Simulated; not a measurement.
## Density of states of CaZn2P2

```xyz
5
Lattice="4.0380 0.0000 0.0000 -2.0190 3.4970 0.0000 0.0000 0.0000 6.8360" Properties=species:S:1:pos:R:3 pbc="T T T"
Ca    0.0000    0.0000    0.0000
Zn    0.0000    2.3313    4.3190
Zn    2.0190    1.1657    2.5170
P     0.0000    2.3313    1.7815
P     2.0190    1.1657    5.0545
```

The cell is COD entry 7221217, as deposited and not checked against the literature; nothing was relaxed.

All numbers below come from an electronic-structure code, DFT, PBE, all-electron LAPW, scalar-relativistic.

Numerical set-up: a Γ-centred 10×10×5 k mesh, Fermi–Dirac smearing of 0.05 eV, basis error target 0.5 meV/atom, no spin polarisation.

States per eV and cell, averaged over 0.4 eV, from -11.8 to 3.6 eV, with energies (bin centres) from the valence-band top; empty bins are left out. The partial columns, the largest 4 alone, are projections on Löwdin-orthogonalised atomic shells (those that the program's projection atoms carry: the occupied ones and, for some elements, an empty d or f shell; other empty shells have no column), summed over atoms of an element. Weights on diffuse s and p shells depend on that basis and aren't pure angular character.

```csv
E (eV),total,Zn 3d,P 3p,P 3s,Zn 4s
-11.7,0.33,0.00,0.01,0.16,0.11
-11.3,1.04,0.01,0.03,0.58,0.32
-10.9,1.58,0.06,0.04,1.02,0.35
-10.5,3.87,0.33,0.05,2.86,0.43
-10.1,3.19,0.41,0.02,2.62,0.03
-7.3,32.35,30.70,1.13,0.09,0.31
-6.9,17.49,16.58,0.24,0.45,0.11
-6.5,0.16,0.14,0.00,0.02,0.00
-5.7,0.22,0.02,0.13,0.00,0.07
-5.3,1.94,0.14,1.09,0.04,0.61
-4.9,2.58,0.26,1.37,0.20,0.61
-4.5,2.83,0.27,1.52,0.35,0.54
-4.1,1.31,0.09,0.79,0.15,0.21
-3.7,0.92,0.04,0.67,0.03,0.10
-3.3,1.73,0.06,1.34,0.05,0.09
-2.9,3.06,0.10,2.47,0.06,0.09
-2.5,2.85,0.10,2.33,0.05,0.06
-2.1,3.09,0.13,2.52,0.05,0.05
-1.7,3.53,0.15,2.97,0.03,0.04
-1.3,3.65,0.16,3.11,0.02,0.03
-0.9,1.56,0.07,1.34,0.01,0.01
-0.5,0.63,0.03,0.56,0.00,0.00
-0.1,0.08,0.00,0.08,0.00,0.00
1.1,0.46,0.00,0.04,0.01,0.09
1.5,1.49,0.01,0.15,0.04,0.27
1.9,2.49,0.01,0.26,0.08,0.46
2.3,3.97,0.01,0.47,0.16,0.87
2.7,3.16,0.01,0.38,0.13,0.58
3.1,4.36,0.01,0.50,0.14,0.71
3.5,3.71,0.01,0.29,0.08,0.34
```

Q: Which of the resolved shells contributes most in the top eV of the valence band?

A: P 3p, with 86 % of all states there; Zn 3d follows with 5 %.

Q: Where is the centre of the filled Zn 3d states between -14 eV and the top of the filled states?

A: -7.07 eV from the valence-band top.

The run behind this (5 atoms in its input) took 45 s on 2 threads (processor not recorded). The program was a development build.
